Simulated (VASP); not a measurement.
Crystal: SiC (Moissanite 3C).

```
Si C
1.0
     0.00000    2.17900    2.17900
     2.17900    0.00000    2.17900
     2.17900    2.17900    0.00000
Si C
1 1
Direct
  0.00000 0.00000 0.00000
  0.75000 0.75000 0.75000
```

```yaml
Program: VASP 6.6.1
Task: relaxation of cell and atoms
Functional: LDA
Potentials_or_basis: VASP PAW LDA potentials, release 64 (Si, C)
Cutoff: 600 eV
k_mesh: 10 × 10 × 10
Occupations: fermi-dirac, width 0.05 eV
Spin: no spin polarisation
```

At the start: pressure -4.2 GPa; volume 10.35 Å³/atom.

Q: How do energy, volume and symmetry change on relaxing?

A: Over 3 steps the energy falls by 2.6 meV/atom and the volume is 10.15 Å³/atom (-1.9 %); space group F-43m (No. 216, to 0.05 Å).

Step by step:
```
step  energy change (eV)  largest force (eV/Å)  pressure (GPa)  volume (Å³)
   1              0.0000                0.0000           -4.18        20.69
   2              0.0009                0.0000            4.83        19.89
   3             -0.0052                0.0000           -0.02        20.30
```

Final structure:
```cif
data_structure
_symmetry_space_group_name_H-M 'P 1'
_symmetry_Int_Tables_number 1
_cell_length_a 3.0622
_cell_length_b 3.0622
_cell_length_c 3.0622
_cell_angle_alpha 60.000
_cell_angle_beta 60.000
_cell_angle_gamma 60.000
_cell_volume 20.30
loop_
_atom_site_label
_atom_site_type_symbol
_atom_site_fract_x
_atom_site_fract_y
_atom_site_fract_z
_atom_site_occupancy
Si1 Si 0.00000 0.00000 0.00000 1
C1 C 0.75000 0.75000 0.75000 1
```

Cost: the LDA cell relaxation behind this (2 atoms in its input) took 10 s on one MPI rank of Intel Xeon 6975P-C (Granite Rapids). The command was `mpirun -np 1 vasp_std > vasp.out`. The host was shared with other jobs, which can slow a run.
